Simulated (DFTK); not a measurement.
Input of a DFTK 0.8.2 run:

Contents of run.jl:

```julia
using DFTK
using PseudoPotentialData
using Unitful, UnitfulAtomic
using LinearAlgebra, Printf
include("save.jl")
disable_threading()

# lattice vectors are the columns
lattice = austrip(1u"Å") * [          4.86            0.0            0.0;
                      0.0           4.86            0.0;
                      0.0            0.0           2.77]
symbols   = [:W, :W, :O, :O, :O, :O]
positions = [[0.5, 0.5, 0.5],
             [0.0, 0.0, 0.0],
             [0.8, 0.2, 0.5],
             [0.7, 0.7, 0.0],
             [0.2, 0.8, 0.5],
             [0.3, 0.3, 0.0]]
pseudopotentials = PseudoFamily("dojo.nc.sr.pbesol.v0_4_1.standard.upf")
elements = Dict(s => ElementPsp(s, pseudopotentials) for s in unique(symbols))
atoms    = [elements[s] for s in symbols]

build_model(lattice, positions; symmetries=true) =
    model_DFT(lattice, atoms, positions;
              functionals=PBEsol(),
              temperature=austrip(0.05u"eV"),
              smearing=Smearing.FermiDirac(),
              symmetries)
Ecut  = 42.0  # hartree
kgrid = [6, 6, 10]
tol   = 1e-6
to_GPa = ustrip(uconvert(u"GPa", 1u"hartree/bohr^3"))

model = build_model(lattice, positions)
basis = PlaneWaveBasis(model; Ecut, kgrid)
display(basis)
scfres = self_consistent_field(basis;
                               tol,
                               nbandsalg=AdaptiveBands(model; n_bands_converge=33))
display(scfres.energies)
@printf "Fermi level: %.6f eV\n" ustrip(auconvert(u"eV", something(scfres.εF, NaN)))
forces = compute_forces_cart(scfres)
println("Forces (eV/Å)")
for (s, f) in zip(symbols, forces)
    @printf "%-3s %12.6f %12.6f %12.6f\n" s ustrip.(auconvert.(u"eV/Å", f))...
end
stress = compute_stresses_cart(scfres)
println("Stress (GPa)")
display(round.(stress * to_GPa; digits=4))
println("Levels at the first k-point (eV): ", round.(ustrip.(auconvert.(u"eV", scfres.eigenvalues[1][1:scfres.n_bands_converge])); digits=4))
save_scf!(scfres; forces, stress)
```

Potentials or basis: dojo.nc.sr.pbesol.v0_4_1.standard.upf (PBEsol).

The run is started by

```sh
$ julia --threads=1 run.jl  # save.jl only writes the numbers to a file and isn't shown; printed stress counts tension as positive; times include loading and compiling
```

Question: Predict the pressure.

Answer: 11.0 GPa.

Question: What does it give for the largest force?

Answer: 3.508 eV/Å.

Forces on the atoms (eV/Å):
```
W    0.000  0.000  0.000
W    0.000  0.000  0.000
O   -2.481  2.481  0.000
O    2.481  2.481  0.000
O    2.481 -2.481  0.000
O   -2.481 -2.481  0.000
```

Caveat: forces of over 1 eV/Å show positions far from the minimum, so gaps and moduli don't describe the material at rest. The run has no spin-orbit coupling, so splittings on W are missing.

The PBEsol single point behind this (6 atoms in its input) took 13 min (wall time) on one thread of Intel Xeon Platinum 8259CL (Skylake/Cascade Lake). The host was shared with other jobs.
